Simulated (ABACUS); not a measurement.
# BeSe (F-43m) in ABACUS: further runs

The runs below take BeSe through equation of state, with PBE.

Program: ABACUS 3.10.1. These are calculated values, not measurements. Logs are shortened: lines on timing, memory, paths and dates and some standing lists are left out, and cuts for length are marked.

**1. The crystal as given**

It takes space group F-43m (No. 216, cubic). The conventional cell has a = 5.070 Å, b = 5.070 Å, c = 5.070 Å, α = 90.00°, β = 90.00°, γ = 90.00°. Around Se (site symmetry -43m) lie 4 Be at 2.20 Å. Be (site symmetry -43m) has 4 Se at 2.20 Å as nearest neighbours.

**2. Equation of state, PBE, 15.31 Å³/atom (volume scaled by 0.94)**

Input file INPUT:

```
INPUT_PARAMETERS
suffix              BeSe
calculation         scf
basis_type          lcao
pseudo_dir          ./
orbital_dir         ./
symmetry            1
dft_functional      pbe
ecutwfc             100
pseudo_rcut         10
nspin               1
nbands              11
ks_solver           genelpa
smearing_method     fd
smearing_sigma      0.00367493
scf_thr             1e-07
scf_nmax            100
mixing_type         broyden
mixing_beta         0.7
cal_force           1
cal_stress          1
out_mul             1
```

Input file STRU:

```
ATOMIC_SPECIES
Se 78.9710 Se.upf
Be 9.0122 Be.upf

NUMERICAL_ORBITAL
Se_confined-atom_7au_1s1p1d.orb
Be_confined-atom_7au_2s.orb

LATTICE_CONSTANT
1.8897261246

LATTICE_VECTORS
0.0000000000 2.4832507856 2.4832507856
2.4832507856 0.0000000000 2.4832507856
2.4832507856 2.4832507856 0.0000000000

ATOMIC_POSITIONS
Direct

Se
0.0
1
0.7500000000 0.7500000000 0.7500000000 1 1 1

Be
0.0
1
0.0000000000 0.0000000000 0.0000000000 1 1 1
```

Input file KPT:

```
K_POINTS
0
Gamma
9 9 9 0 0 0
```

Potentials or basis: PseudoDojo NC SR 0.4.1 PBE standard, SZ LCAO (the cutoffs set its grid).

On the command line:

```console
OMP_NUM_THREADS=1 mpirun -np 4 abacus > log
```

running log:

```text
ABACUS v3.10.1

               Atomic-orbital Based Ab-initio Computation at UStc

 ------------------------------------------------------------------------------------

 READING GENERAL INFORMATION
                           global_out_dir = OUT.BeSe/
                           global_in_card = INPUT
                               pseudo_dir = ./
                              orbital_dir = ./
                                    DSIZE = 4
                                    GSIZE = 1

 READING UNITCELL INFORMATION
                                    ntype = 2
                  lattice constant (Bohr) = 1.88973
              lattice constant (Angstrom) = 1

 READING ATOM TYPE 1
                               atom label = Se
                      L=0, number of zeta = 1
                      L=1, number of zeta = 1
                      L=2, number of zeta = 1
             number of atom for this type = 1

 READING ATOM TYPE 2
                               atom label = Be
                      L=0, number of zeta = 2
             number of atom for this type = 1

                        TOTAL ATOM NUMBER = 2
DIRECT COORDINATES
    atom                   x                   y                   z     mag                  vx                  vy                  vz
taud_Se1            0.7500000000        0.7500000000        0.7500000000  0.0000        0.0000000000        0.0000000000        0.0000000000
taud_Be1            0.0000000000        0.0000000000        0.0000000000  0.0000        0.0000000000        0.0000000000        0.0000000000

                          Volume (Bohr^3) = 206.675
                             Volume (A^3) = 30.6261

 Lattice vectors: (Cartesian coordinate: in unit of a_0)
                   +0            +2.48325            +2.48325
             +2.48325                  +0            +2.48325
             +2.48325            +2.48325                  +0
 Reciprocal vectors: (Cartesian coordinate: in unit of 2 pi/a_0)
            -0.201349           +0.201349           +0.201349
            +0.201349           -0.201349           +0.201349
            +0.201349           +0.201349           -0.201349
 The esolver type has been set to : ksdft_lcao

                PAO radial cut off (Bohr) = 10

 Read in pseudopotential file is Se.upf
                     pseudopotential type = NC
          exchange-correlation functional = PBE
                 nonlocal core correction = 1
                        valence electrons = 16
                                     lmax = 2
                           number of zeta = 3
                     number of projectors = 6
                           L of projector = 0
[... 5 lines left out ...]
                PAO radial cut off (Bohr) = 10

 Read in pseudopotential file is Be.upf
                     pseudopotential type = NC
          exchange-correlation functional = PBE
                 nonlocal core correction = 0
                        valence electrons = 4
                                     lmax = 1
                           number of zeta = 2
                     number of projectors = 4
                           L of projector = 0
                           L of projector = 0
                           L of projector = 1
                           L of projector = 1
     initial pseudo atomic orbital number = 11

 SETUP THE ELECTRONS NUMBER
            electron number of element Se = 16
      total electron number of element Se = 16
            electron number of element Be = 4
      total electron number of element Be = 4
            AUTOSET number of electrons:  = 20
                           occupied bands = 10
                                   NLOCAL = 11
                                   NBANDS = 11
                                   NBANDS = 11
                                   NLOCAL = 11

%%%%%%%%%%%%%%%%%%%%%%%%%%%%%%%%%%%%%%%%%%%%%%%%%%%%%%%%%%%%%%%%%%%%%%%%%%%%%%%%%%%%%%%%%%%%%%%%%%%%%%%%%%
 Warning: the number of valence electrons in pseudopotential > 6 for Se: [Ar] 3d10 4s2 4p4
 Warning: the number of valence electrons in pseudopotential > 2 for Be: [He] 2s2
 Pseudopotentials with additional electrons can yield (more) accurate outcomes, but may be less efficient.
 If you're confident that your chosen pseudopotential is appropriate, you can safely ignore this warning.
%%%%%%%%%%%%%%%%%%%%%%%%%%%%%%%%%%%%%%%%%%%%%%%%%%%%%%%%%%%%%%%%%%%%%%%%%%%%%%%%%%%%%%%%%%%%%%%%%%%%%%%%%%

 SETUP THE PLANE WAVE BASIS
 energy cutoff for charge/potential (unit:Ry) = 400
            fft grid for charge/potential = [ 45, 45, 45 ]
                        fft grid division = [ 3, 3, 3 ]
        big fft grid for charge/potential = [ 15, 15, 15 ]
                                     nbxx = 900
                                     nrxx = 24300

 SETUP PLANE WAVES FOR CHARGE/POTENTIAL
                    number of plane waves = 27941
                         number of sticks = 1213

[... 72 lines left out ...]

 SETUP PLANE WAVES FOR WAVE FUNCTIONS
     energy cutoff for wavefunc (unit:Ry) = 100
              fft grid for wave functions = [ 45, 45, 45 ]
                    number of plane waves = 4645
                         number of sticks = 367

 PARALLEL PW FOR WAVE FUNCTIONS
     PROC   COLUMNS(POT)             PW
        1             91           1161
        2             92           1161
        3             92           1161
        4             92           1162
 --------------- sum -------------------
        4            367           4645

 SET NONLOCAL PSEUDOPOTENTIAL PROJECTORS
 SET NONLOCAL PSEUDOPOTENTIAL PROJECTORS
 max number of nonlocal projetors among all species is 6

 -------------------------------------------
 SELF-CONSISTENT
 -------------------------------------------

 SETUP SEARCHING RADIUS FOR PROGRAM TO SEARCH ADJACENT ATOMS
                  longest orb rcut (Bohr) = 7
   longest nonlocal projector rcut (Bohr) = 1.94
                     search radius (Bohr) = 17.9
              searching radius is (Bohr)) = 17.9
         searching radius unit is (Bohr)) = 1.89
                         PeriodicBoundary = 1
                        Radius(unit:lat0) = 9.46
                                   glayer = [ 5, 5, 5 ]
                             glayer_minus = [ 4, 4, 4 ]

Find the coordinate range of the input atom(unit:lat0).
                                  min_tau = [ -19.9, -19.9, -19.9 ]
                                  max_tau = [ 23.6, 23.6, 23.6 ]
                                BoxNumber = [ 9, 9, 9 ]

 SETUP EXTENDED REAL SPACE GRID FOR GRID INTEGRATION
                          real space grid = [ 45, 45, 45 ]
                 big cell numbers in grid = [ 15, 15, 15 ]
             meshcell numbers in big cell = [ 3, 3, 3 ]
                        extended fft grid = [ 20, 20, 20 ]
                dimension of extened grid = [ 56, 56, 56 ]
                            UnitCellTotal = 125
              Atom number in sub-FFT-grid = 2
    Local orbitals number in sub-FFT-grid = 11
                                ParaV.nnr = 2734
                                 init_chg = atomic

 LCAO ALGORITHM --------------- ION=   1  ELEC=   1--------------------------------

 Density error is 0.0839875655398
----------------------------------------------------------
     Energy           Rydberg                 eV
----------------------------------------------------------
 E_KohnSham     -270.0599911304      -3674.3546812027
 E_Harris       -266.0798733856      -3620.2024011620
 E_Fermi        0.9297782651         12.6502822817
----------------------------------------------------------
[... 69 lines left out ...]
 Density error is 4.98558121849e-08
----------------------------------------------------------
     Energy           Rydberg                 eV
----------------------------------------------------------
 E_KohnSham     -270.0603795863      -3674.3599664160
 E_KS(sigma->0) -270.0603795863      -3674.3599664160
 E_Harris       -270.0603771707      -3674.3599335504
 E_band         -35.8139121802       -487.2732733229
 E_one_elec     -150.0664596901      -2041.7589304724
 E_Hartree      77.5734746497        1055.4412688943
 E_xc           -53.7545920699       -731.3687458162
 E_Ewald        -143.8128024760      -1956.6735590217
 E_entropy(-TS) 0.0000000000         0.0000000000
 E_descf        0.0000000000         0.0000000000
 E_exx          0.0000000000         0.0000000000
 E_Fermi        0.9722111449         13.2276112297
----------------------------------------------------------

 charge density convergence is achieved
 final etot is -3674.3599664 eV
 EFERMI = 13.22761123 eV

 STATE ENERGY(eV) AND OCCUPATIONS    NSPIN == 1
 1/35 kpoint (Cartesian) = 0.0000 0.0000 0.0000 (866 pws)
       1       -95.2303     0.00274348
       2       -33.7489     0.00274348
       3       -33.7489     0.00274348
       4       -33.7489     0.00274348
       5       -33.7182     0.00274348
       6       -33.7182     0.00274348
       7       -4.24430     0.00274348
       8        11.0086     0.00274348
       9        11.0086     0.00274348
      10        11.0086     0.00274348
      11        16.3354    2.78097e-30
[... 53 lines left out ...]
 6/35 kpoint (Cartesian) = 0.0000 0.0000 0.044744 (884 pws)
       1       -95.2303      0.0164609
       2       -33.7490      0.0164609
       3       -33.7485      0.0164609
       4       -33.7485      0.0164609
       5       -33.7183      0.0164609
       6       -33.7180      0.0164609
       7       -4.02269      0.0164609
       8        9.77149      0.0164609
       9        10.5765      0.0164609
      10        10.5765      0.0164609
      11        17.6328    8.99116e-41

[... levels at 29 further k points ...]

 correction force for each atom along direction 1 is -0.126126
 correction force for each atom along direction 2 is -0.0504120
 correction force for each atom along direction 3 is -0.0515352
------------------------------------------------------------------------------------------
 TOTAL-FORCE (eV/Angstrom)
------------------------------------------------------------------------------------------
                       Se1         0.0000000000         0.0000000000         0.0000000000
                       Be1         0.0000000000         0.0000000000         0.0000000000
------------------------------------------------------------------------------------------

----------------------------------------------------------------
 TOTAL-STRESS (KBAR)
----------------------------------------------------------------
       375.7837905161         0.0000000000         0.0000000000
         0.0000000000       375.7837905161        -0.0000000000
         0.0000000000        -0.0000000000       375.7837905161
----------------------------------------------------------------
 TOTAL-PRESSURE: 375.783791 KBAR

 --------------------------------------------
 !FINAL_ETOT_IS -3674.3599664159523854 eV
 --------------------------------------------
```

Wall time 1.9 s (4 MPI ranks of AMD EPYC 7B13 (Zen 3), shared host); peak memory 0.4 GiB.

These settings aren't checked as converged: the numbers below hold their error.

Results:

| Item | Value |
| --- | --- |
| Free energy | -3674.3600 eV |
| Pressure | 37.6 GPa |
| Band gap on the k mesh | 5.33 eV, direct |
| Mulliken charges | Se -1.17; Be +1.17 e |

Caveat: the atomic orbitals were generated for these runs and aren't a published set; Mulliken charges move with the basis; the basis of atomic orbitals isn't converged, which shifts pressures, moduli and gaps.

**3. Equation of state, PBE, 15.64 Å³/atom (volume scaled by 0.96)**

INPUT is that of step 2.

Changes to STRU since step 2:

```diff
@@ -12,5 +12,5 @@
 LATTICE_VECTORS
-0.0000000000 2.4832507856 2.4832507856
-2.4832507856 0.0000000000 2.4832507856
-2.4832507856 2.4832507856 0.0000000000
+0.0000000000 2.5007390434 2.5007390434
+2.5007390434 0.0000000000 2.5007390434
+2.5007390434 2.5007390434 0.0000000000
```

KPT is that of step 2.

Potentials or basis: PseudoDojo NC SR 0.4.1 PBE standard, SZ LCAO (the cutoffs set its grid).

On the command line:

```console
OMP_NUM_THREADS=1 mpirun -np 4 abacus > log
```

Wall time 1.9 s (4 MPI ranks of AMD EPYC 7B13 (Zen 3), shared host); peak memory 0.4 GiB.

The run converged, but some of its settings lie outside the range that counts as converged, so its numbers aren't taken as properties of the crystal.

Results:

```yaml
Free_energy: -3674.5054 eV
Pressure: 34.0 GPa
Band_gap_on_the_k_mesh: 5.05 eV, direct
Mulliken_charges: Se -1.16; Be +1.16 e
```

Caveat: the atomic orbitals were generated for these runs and aren't a published set; Mulliken charges move with the basis; the basis of atomic orbitals isn't converged, which shifts pressures, moduli and gaps.

**4. Equation of state, PBE, 15.96 Å³/atom (volume scaled by 0.98)**

INPUT is that of step 3.

Changes to STRU since step 3:

```diff
@@ -12,5 +12,5 @@
 LATTICE_VECTORS
-0.0000000000 2.5007390434 2.5007390434
-2.5007390434 0.0000000000 2.5007390434
-2.5007390434 2.5007390434 0.0000000000
+0.0000000000 2.5179860645 2.5179860645
+2.5179860645 0.0000000000 2.5179860645
+2.5179860645 2.5179860645 0.0000000000
```

KPT is that of step 3.

On the command line:

```console
OMP_NUM_THREADS=1 mpirun -np 4 abacus > log
```

Wall time 2 s (4 MPI ranks of AMD EPYC 7B13 (Zen 3), shared host); peak memory 0.4 GiB.

The run converged, but some of its settings lie outside the range that counts as converged, so its numbers aren't taken as properties of the crystal.

Results:

- Free energy: -3674.6370 eV
- Pressure: 30.7 GPa
- Band gap on the k mesh: 4.78 eV, direct
- Mulliken charges: Se -1.15; Be +1.15 e

Caveat: the atomic orbitals were generated for these runs and aren't a published set; Mulliken charges move with the basis; the basis of atomic orbitals isn't converged, which shifts pressures, moduli and gaps.

**5. Equation of state, PBE, 16.29 Å³/atom**

INPUT is that of step 4.

Changes to STRU since step 4:

```diff
@@ -12,5 +12,5 @@
 LATTICE_VECTORS
-0.0000000000 2.5179860645 2.5179860645
-2.5179860645 0.0000000000 2.5179860645
-2.5179860645 2.5179860645 0.0000000000
+0.0000000000 2.5350000000 2.5350000000
+2.5350000000 0.0000000000 2.5350000000
+2.5350000000 2.5350000000 0.0000000000
```

KPT is that of step 4.

On the command line:

```console
OMP_NUM_THREADS=1 mpirun -np 4 abacus > log
```

Run time: 1.9 s. Hardware: 4 MPI ranks of AMD EPYC 7B13 (Zen 3), shared host; peak memory 0.4 GiB.

The run converged, but some of its settings lie outside the range that counts as converged, so its numbers aren't taken as properties of the crystal.

Results:

| Item | Value |
| --- | --- |
| Free energy | -3674.7558 eV |
| Pressure | 27.7 GPa |
| Band gap on the k mesh | 4.52 eV, direct |
| Mulliken charges | Se -1.14; Be +1.14 e |

Caveat: the atomic orbitals were generated for these runs and aren't a published set; Mulliken charges move with the basis; the basis of atomic orbitals isn't converged, which shifts pressures, moduli and gaps.

**6. Equation of state, PBE, 16.62 Å³/atom (volume scaled by 1.02)**

INPUT is that of step 5.

Changes to STRU since step 5:

```diff
@@ -12,5 +12,5 @@
 LATTICE_VECTORS
-0.0000000000 2.5350000000 2.5350000000
-2.5350000000 0.0000000000 2.5350000000
-2.5350000000 2.5350000000 0.0000000000
+0.0000000000 2.5517885687 2.5517885687
+2.5517885687 0.0000000000 2.5517885687
+2.5517885687 2.5517885687 0.0000000000
```

KPT is that of step 5.

Potentials or basis: PseudoDojo NC SR 0.4.1 PBE standard, SZ LCAO (the cutoffs set its grid).

On the command line:

```console
OMP_NUM_THREADS=1 mpirun -np 4 abacus > log
```

Wall time 1.9 s (4 MPI ranks of AMD EPYC 7B13 (Zen 3), shared host); peak memory 0.4 GiB.

These settings aren't checked as converged: the numbers below hold their error.

Results:

- Free energy: -3674.8627 eV
- Pressure: 25.0 GPa
- Band gap on the k mesh: 4.28 eV, direct
- Mulliken charges: Se -1.13; Be +1.13 e

Caveat: the atomic orbitals were generated for these runs and aren't a published set; Mulliken charges move with the basis; the basis of atomic orbitals isn't converged, which shifts pressures, moduli and gaps.

**7. Equation of state, PBE, 16.94 Å³/atom (volume scaled by 1.04)**

INPUT is that of step 6.

Changes to STRU since step 6:

```diff
@@ -12,5 +12,5 @@
 LATTICE_VECTORS
-0.0000000000 2.5517885687 2.5517885687
-2.5517885687 0.0000000000 2.5517885687
-2.5517885687 2.5517885687 0.0000000000
+0.0000000000 2.5683590887 2.5683590887
+2.5683590887 0.0000000000 2.5683590887
+2.5683590887 2.5683590887 0.0000000000
```

KPT is that of step 6.

On the command line:

```console
OMP_NUM_THREADS=1 mpirun -np 4 abacus > log
```

Run time: 2 s. Hardware: 4 MPI ranks of AMD EPYC 7B13 (Zen 3), shared host; peak memory 0.4 GiB.

These settings aren't checked as converged: the numbers below hold their error.

What came out:

* Free energy: -3674.9592 eV
* Pressure: 22.4 GPa
* Band gap on the k mesh: 4.05 eV, direct
* Mulliken charges: Se -1.12; Be +1.12 e

Caveat: the atomic orbitals were generated for these runs and aren't a published set; Mulliken charges move with the basis; the basis of atomic orbitals isn't converged, which shifts pressures, moduli and gaps.

**8. Equation of state, PBE, 17.27 Å³/atom (volume scaled by 1.06)**

INPUT is that of step 7.

Changes to STRU since step 7:

```diff
@@ -12,5 +12,5 @@
 LATTICE_VECTORS
-0.0000000000 2.5683590887 2.5683590887
-2.5683590887 0.0000000000 2.5683590887
-2.5683590887 2.5683590887 0.0000000000
+0.0000000000 2.5847185048 2.5847185048
+2.5847185048 0.0000000000 2.5847185048
+2.5847185048 2.5847185048 0.0000000000
```

KPT is that of step 7.

On the command line:

```console
OMP_NUM_THREADS=1 mpirun -np 4 abacus > log
```

It took 1.9 s on 4 MPI ranks of AMD EPYC 7B13 (Zen 3), shared host; peak memory 0.4 GiB.

These settings aren't checked as converged: the numbers below hold their error.

What came out:

| Item | Value |
| --- | --- |
| Free energy | -3675.0456 eV |
| Pressure | 20.1 GPa |
| Band gap on the k mesh | 3.82 eV, direct |
| Mulliken charges | Se -1.11; Be +1.11 e |

Caveat: the atomic orbitals were generated for these runs and aren't a published set; Mulliken charges move with the basis; the basis of atomic orbitals isn't converged, which shifts pressures, moduli and gaps.

**9. Equation of state, PBE**

Potentials or basis: PseudoDojo NC SR 0.4.1 PBE standard, SZ LCAO (the cutoffs set its grid).

No new run: the results of the series are fitted here.

These settings aren't checked as converged: the numbers below hold their error.

What came out:

- Equilibrium volume: outside the volumes run

Caveat: the atomic orbitals were generated for these runs and aren't a published set; the basis of atomic orbitals isn't converged, which shifts pressures, moduli and gaps.
